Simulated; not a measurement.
Where the states of K₂Au₃ lie

```cif
data_structure
_symmetry_space_group_name_H-M 'P 1'
_symmetry_Int_Tables_number 1
_cell_length_a 6.2169
_cell_length_b 6.2169
_cell_length_c 6.2169
_cell_angle_alpha 133.832
_cell_angle_beta 127.026
_cell_angle_gamma 72.859
_cell_volume 135.22
loop_
_atom_site_label
_atom_site_type_symbol
_atom_site_fract_x
_atom_site_fract_y
_atom_site_fract_z
_atom_site_occupancy
K1 K 0.69700 0.19700 0.50000 1
K2 K 0.30300 0.80300 0.50000 1
Au1 Au 0.00000 0.00000 0.00000 1
Au2 Au 0.25360 0.50000 0.75360 1
Au3 Au 0.74640 0.50000 0.24640 1
```

The runs use the primitive cell with vectors (-2.438, 2.773, 5.002), (2.438, -2.773, 5.002), (2.438, 2.773, -5.002) Å, to which the k mesh refers.

Conventional cell: a = 4.875 Å, b = 5.545 Å, c = 10.004 Å, α = 90.00°, β = 90.00°, γ = 90.00°. K (atom 1) is surrounded by 8 Au at 3.34 to 3.42 Å and 4 K at 3.84 Å. Au (atom 3) is surrounded by 4 Au at 2.81 Å. Au (atom 4) is surrounded by 4 Au at 2.73 to 2.81 Å.

The cell is COD entry 7209415, as deposited and not checked against the literature; nothing was relaxed.

Spin–orbit coupling is left out, though it moves levels of the heavy atoms by tenths of an eV or more.

All numbers below come from DFT, PBE, all-electron LAPW, scalar-relativistic.

Settings: a Γ-centred 6×6×8 k mesh, Fermi–Dirac smearing of 0.08 eV, basis error target 1 meV/atom, no spin polarisation; this mesh doesn't keep the crystal's whole symmetry, which leaves small spurious terms.

States per eV and cell, averaged over 0.6 eV, from -7.0 to 6.6 eV, with energies (bin centres) from the Fermi level; empty bins are left out. The partial columns, the largest 3 alone, are projections on Löwdin-orthogonalised atomic shells (those that the program's projection atoms carry: the occupied ones and, for some elements, an empty d or f shell; other empty shells have no column), summed over atoms of an element. Weights on diffuse s and p shells depend on that basis and aren't pure angular character.

| E (eV) | total | Au 5d | Au 6s | K 4s |
| --- | --- | --- | --- | --- |
| -6.8 | 0.78 | 0.31 | 0.38 | 0.07 |
| -6.2 | 1.83 | 0.89 | 0.83 | 0.07 |
| -5.6 | 2.11 | 1.67 | 0.41 | 0.02 |
| -5.0 | 6.48 | 5.94 | 0.42 | 0.07 |
| -4.4 | 9.10 | 8.36 | 0.45 | 0.20 |
| -3.8 | 13.50 | 12.06 | 1.05 | 0.25 |
| -3.2 | 13.24 | 11.78 | 1.21 | 0.12 |
| -2.6 | 5.51 | 5.19 | 0.22 | 0.05 |
| -2.0 | 1.87 | 1.35 | 0.36 | 0.10 |
| -1.4 | 1.76 | 0.97 | 0.59 | 0.12 |
| -0.8 | 1.16 | 0.35 | 0.52 | 0.18 |
| -0.2 | 1.15 | 0.19 | 0.44 | 0.34 |
| 0.4 | 1.20 | 0.12 | 0.33 | 0.45 |
| 1.0 | 2.17 | 0.14 | 0.36 | 0.90 |
| 1.6 | 2.02 | 0.11 | 0.31 | 0.49 |
| 2.2 | 2.78 | 0.10 | 0.23 | 0.45 |
| 2.8 | 2.00 | 0.05 | 0.13 | 0.18 |
| 3.4 | 2.96 | 0.06 | 0.25 | 0.26 |
| 4.0 | 2.72 | 0.05 | 0.19 | 0.23 |
| 4.6 | 3.47 | 0.05 | 0.18 | 0.18 |
| 5.2 | 3.03 | 0.03 | 0.15 | 0.08 |
| 5.8 | 2.80 | 0.02 | 0.17 | 0.22 |
| 6.4 | 4.02 | 0.02 | 0.12 | 0.30 |

(1) Where is the centre of the filled Au 5d states between -14 eV and the top of the filled states?

## Answers

(1) -3.78 eV from the Fermi level.

The run behind this (5 atoms in its input) needed 7.6 min of wall time on 2 threads (processor not recorded). The program was a development build.
